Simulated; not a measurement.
Elastic constants of SrTl at 2 GPa (stress–strain coefficients): input and output

Level of theory: DFT PBEsol, scalar-relativistic, plane waves, PAW.

Launched with:
```bash
dft run input.yaml --threads 1 --pin off --max-ram 3072MiB --backend cpu --events-out ev --progress --plain --runs-dir out
```

Input (bare energies are in eV):
```yaml
crystal:
  lattice:
    - [3.945641025, 0.0, 0.0]
    - [0.0, 3.945641025, 0.0]
    - [0.0, 0.0, 3.945641025]
  atoms:
    - { symbol: Sr, position: [0.0, 0.0, 0.0] }
    - { symbol: Tl, position: [0.5, 0.5, 0.5] }
basis:
  ecutwfc: 420
kpoints:
  mp_grid: { grid: [10, 10, 10] }
hamiltonian:
  xc: pbesol
scf:
  occupations: { method: fermi_dirac, width: 0.15 }
output:
  forces: true
  stress: true
  eigenvalues: true
elastic:
  mode: relaxed_ion
  amplitude: 0.005
```

From the output:
```
--- Elastic constants: 2 strain directions × 4 members + reference (group order 48) ---
  dense FFT box of the reference and of every strained cell: 27×27×27
  strains applied: 11, 23; error gains: componentwise 1.00 (the most a stress slope's error grows in a printed constant), spectral 1.73 (1 for all six strains in a standard setting)
  C = ∂σ_k/∂η_j (tension-positive GPa; Voigt order 11 22 33 23 13 12):
        51.409     32.384     32.384     -0.000     -0.000     -0.000
        32.384     51.409     32.384     -0.000     -0.000     -0.000
        32.384     32.384     51.409     -0.000     -0.000     -0.000
        -0.000     -0.000     -0.000     32.889      0.000      0.000
         0.000      0.000     -0.000     -0.000     32.889     -0.000
        -0.000      0.000     -0.000      0.000      0.000     32.889
  reference stress σ⁰ (GPa):     -1.998     -1.998     -1.998     -0.000      0.000     -0.000
  C* (energy form; C + prestress term) asymmetry max|C*_kj − C*_jk| = 1.421e-14 GPa — a small one proves nothing (zero by symmetry where the batch's group is 432, −43m or m−3m); a large one is finite-difference/SCF noise where every solve ...
  moduli (Voigt/Reuss/Hill, GPa): K = 38.73/38.73/38.73   G = 23.54/16.59/20.06   E = 51.32   ν = 0.279
  mechanically stable: yes (min eigenvalue of sym C = 19.03 GPa)
  strain η (Voigt 11):  stress-route row diagonal C_11 = 51.41 GPa, energy-path curvature d²(F+E_count+ΔE)/dδ²/Ω₀ = 51.41 GPa
    cells at ±δ against ±2δ: C31 32.39 and 32.40 GPa, apart by 0.03 % of the column's largest entry
         δ    σ_11 (GPa) F (eV) n_scf n_hpsi n_pw
    -1.000e-2      -2.5233      -14788.8483221       9   46525   1206   relax 0 steps, max|allowed force component| 2.16e-28 eV/Å
    -5.000e-3      -2.2581      -14788.8529022       4   35097   1213   relax 0 steps, max|allowed force component| 3.90e-29 eV/Å
     5.000e-3      -1.7440      -14788.8605722       4   33652   1233   relax 0 steps, max|allowed force component| 1.60e-28 eV/Å
     1.000e-2      -1.4948      -14788.8636753       7   38282   1233   relax 0 steps, max|allowed force component| 9.47e-30 eV/Å
  strain η (Voigt 23):  stress-route row diagonal C_44 = 32.89 GPa, energy-path curvature d²(F+E_count+ΔE)/dδ²/Ω₀ = 33.88 GPa
    cells at ±δ against ±2δ: C44 32.89 and 32.88 GPa, apart by 0.01 % of the column's largest entry
         δ    σ_23 (GPa) F (eV) n_scf n_hpsi n_pw
    -1.000e-2      -0.3288      -14788.8563330       8   65072   1223   relax 0 steps, max|allowed force component| 3.16e-30 eV/Å
    -5.000e-3      -0.1644      -14788.8568210       4   51267   1222   relax 0 steps, max|allowed force component| 1.85e-28 eV/Å
     5.000e-3       0.1644      -14788.8568210       4   51082   1222   relax 0 steps, max|allowed force component| 4.81e-29 eV/Å
     1.000e-2       0.3288      -14788.8563330       7   57371   1223   relax 0 steps, max|allowed force component| 1.26e-29 eV/Å
```

The run took 73 s on 1 thread of Arm Neoverse V1, on a shared host, peak memory 0.45 GiB.

In a metal, frequencies and elastic constants depend on the k mesh and the smearing, soft modes and shear constants most. Spin–orbit coupling is left out, which can shift energies with elements as heavy as these.

The least eigenvalue is 19.0 GPa; in a metal on this mesh the verdict on stability isn't firm within about 20 GPa or a tenth of the bulk modulus.